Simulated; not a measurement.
PIr2:

```xyz
3
Lattice="0.0000 2.7675 2.7675 2.7675 0.0000 2.7675 2.7675 2.7675 0.0000" Properties=species:S:1:pos:R:3 pbc="T T T"
Ir    4.1513    4.1513    4.1513
Ir    1.3838    1.3838    1.3838
P     0.0000    0.0000    0.0000
```

| Item | Value |
| --- | --- |
| Program | unnamed code |
| Task | relaxation of cell and atoms |
| Functional | PBEsol |
| Dispersion | D3(BJ)-ATM |
| Potentials or basis | built-in PAW |
| Cutoff | 420 eV (not typed: the program's choice for these potentials) |
| k mesh | 8 × 8 × 8 |
| Occupations | fermi-dirac, width 0.05 eV |
| Spin | no spin polarisation |

At the start: volume 14.13 Å³/atom.

Question: How do energy, volume and symmetry change on relaxing?

Answer: It ends after 5 steps and the volume is 13.88 Å³/atom (-1.8 %); space group Fm-3m (No. 225, to 0.05 Å).

The path:
```tsv
step	energy change (eV)	largest force (eV/Å)	volume (Å³)
1	0.0000	0.0000	42.39
2	-0.0118	0.0000	41.34
3	-0.0138	0.0000	41.64
4	-0.0138	0.0000	41.63
5	-0.0135	0.0000	41.63
```

Final structure:
```xyz
3
Lattice="0.0000 2.7508 2.7508 2.7508 0.0000 2.7508 2.7508 2.7508 0.0000" Properties=species:S:1:pos:R:3 pbc="T T T"
Ir    4.1263    4.1263    4.1263
Ir    1.3754    1.3754    1.3754
P     0.0000    0.0000    0.0000
```

Caveat: the plane-wave basis is chosen anew once the cell has moved, so the energies of steps on either side of that aren't comparable; pairwise dispersion overbinds metals, which lowers pressure and volume; the PAW data sets come from PBE, with cores solved anew for the run's functional, which leaves a small shift of forces and pressure.

The run behind this (3 atoms in its input) took 4.3 s (wall time) on 2 threads of Intel Xeon Platinum 8375C (Ice Lake), with a peak memory of 0.4 GiB. Launch command: `dft run input.yaml --threads 2 --pin off --max-ram 5632MiB --backend cpu --events-out ev --progress --plain --runs-dir out`. The host was shared, so the time is rough. The program was a development build.
